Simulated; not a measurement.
Space group Pm-3m (No. 221). a = 3.959 Å, b = 3.959 Å, c = 3.959 Å, α = 90.00°, β = 90.00°, γ = 90.00°
```json
{"atom": "Fe", "site": "1b", "symmetry": "m-3m", "x": "0.5000", "y": "0.5000", "z": "0.5000"}
{"atom": "Bi", "site": "1a", "symmetry": "m-3m", "x": "0.0000", "y": "0.0000", "z": "0.0000"}
{"atom": "O", "site": "3c", "symmetry": "4/mm.m", "x": "0.5000", "y": "0.5000", "z": "0.0000"}
```

Equation of state of this FeBiO₃ structure (not necessarily the ground state), with shape and atoms relaxed at each volume where symmetry leaves them free. It has no gap at any of these volumes. All numbers below come from DFT PBE+U, scalar-relativistic, plane waves, PAW.

Plane waves to 420 eV, a k mesh through Γ of 9×9×9 on the computed 5-atom cell and Gaussian smearing (0.10 eV); U_eff Fe 5.30 eV on the d shells (Löwdin-orthogonalised atomic orbitals); collinear spin.

| V (Å³/atom) | E − E(largest V) (meV/atom) | P (GPa) |
| --- | --- | --- |
| 10.921 | 60.14 | 27.08 |
| 11.294 | 7.29 | 18.62 |
| 11.666 | -27.40 | 11.40 |
| 12.038 | -46.63 | 5.25 |
| 12.411 | -52.73 | 0.00 |
| 12.783 | -47.43 | -4.49 |
| 13.155 | -32.47 | -8.31 |
| 13.652 | 0.00 | -12.50 |

Question: Fit a third-order Birch–Murnaghan equation to E(V).

Answer: V0 = 12.41 Å³/atom, B0 = 161 GPa, B0' = 4.2.

The state reached may not be the lowest one. Spin-orbit coupling is left out, which matters for the bands of heavy elements. The cell holds one magnetic atom, so it can only be ferromagnetic; an antiferromagnetic order may lie lower.

Symmetry holds off the tilts and polar distortions that many cubic perovskites undergo.

Wall time of the runs with 5 atoms in the input, where recorded: PBE+U fixed-volume relaxation (7 runs), 61 to 96 s each; PBE+U cell relaxation, 2.9 min. They ran on one thread of Intel Xeon Platinum 8259CL (Skylake/Cascade Lake). Launch command: `dft run input.yaml --threads 1 --pin off --max-ram 2560MiB --backend cpu --events-out ev --progress --plain --runs-dir out`. Each time covers all that its run computed. The hosts were shared with other jobs. The program was a development build.
